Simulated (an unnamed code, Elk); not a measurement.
## Where the states of HfO$_{2}$ lie

```yaml
crystal:
  lattice:
    - [0.00000, 2.55750, 2.55750]
    - [2.55750, 0.00000, 2.55750]
    - [2.55750, 2.55750, 0.00000]
  atoms:
    - { symbol: Hf, position: [0.00000, 0.00000, 0.00000] }
    - { symbol: O, position: [0.25000, 0.25000, 0.25000] }
    - { symbol: O, position: [0.75000, 0.75000, 0.75000] }
```

The cell is COD entry 9009016, as deposited and not checked against the literature; nothing was relaxed.

Spin–orbit coupling is left out, though it moves levels of the heavy atoms by tenths of an eV or more.

These are results of DFT, PBE, all-electron APW+lo, Dirac cores, scalar-relativistic bands (Elk 11.2.3 with local patches), not measurements.

Sampling and basis: a Γ-centred 9×9×9 k mesh, Fermi–Dirac smearing of 0.0136 eV, R·Kmax = 8 on the mean sphere radius, lmax = 10, no spin polarisation; the unnamed code's LAPW agrees with Elk's plain run of this crystal within 0.15 eV in the gap (where the two part, Elk's levels and gaps are left out).

States per eV and cell, averaged over 0.4 eV, from -11.3 to 6.6 eV, with energies (bin centres) from the valence-band top; empty bins are left out. The partial columns, the largest 5 alone, are parts inside the muffin-tin spheres by angular momentum, or the part between the spheres (interstitial), summed over atoms of an element.

```csv
E (eV),total,Hf f,O p,interstitial,Hf d,Hf p
-11.2,23.79,23.63,0.03,0.11,0.00,0.00
-10.8,12.52,12.43,0.02,0.06,0.00,0.00
-6.2,0.13,0.00,0.05,0.06,0.01,0.00
-5.8,0.41,0.00,0.17,0.19,0.02,0.00
-5.4,0.86,0.00,0.37,0.38,0.06,0.01
-5.0,2.08,0.01,0.94,0.84,0.22,0.03
-4.6,2.91,0.01,1.37,1.12,0.34,0.04
-4.2,3.06,0.02,1.51,1.13,0.28,0.04
-3.9,2.39,0.02,1.22,0.86,0.18,0.04
-3.5,2.49,0.02,1.32,0.86,0.17,0.04
-3.1,1.26,0.01,0.69,0.42,0.08,0.03
-2.7,1.20,0.02,0.68,0.38,0.08,0.02
-2.3,2.17,0.03,1.27,0.66,0.13,0.04
-1.9,2.23,0.03,1.36,0.64,0.13,0.04
-1.5,3.13,0.03,2.00,0.84,0.19,0.05
-1.2,3.34,0.03,2.22,0.84,0.19,0.05
-0.8,2.46,0.04,1.71,0.59,0.09,0.03
-0.4,0.87,0.02,0.63,0.20,0.02,0.00
0.0,0.14,0.00,0.10,0.03,0.00,0.00
3.9,0.30,0.00,0.03,0.11,0.15,0.00
4.2,2.91,0.01,0.27,0.92,1.63,0.01
4.6,3.78,0.01,0.34,1.12,2.25,0.01
5.0,2.54,0.00,0.15,0.66,1.70,0.01
5.4,0.84,0.00,0.04,0.21,0.58,0.00
5.8,0.01,0.00,0.00,0.01,0.00,0.00
6.2,0.05,0.00,0.00,0.03,0.00,0.00
6.5,1.06,0.00,0.04,0.29,0.60,0.01
```

Question: Which of the resolved shells contributes most in the top eV of the valence band?

Answer: O p, with 70 % of all states there; Hf d follows with 3 %.

Question: Where is the centre of the filled Hf f states between -15 eV and the top of the filled states?

Answer: -11.01 eV from the valence-band top.

Wall-clock times with 3 atoms in the input: unnamed code, 18 s on one thread (processor not recorded). The unnamed code was a development build.
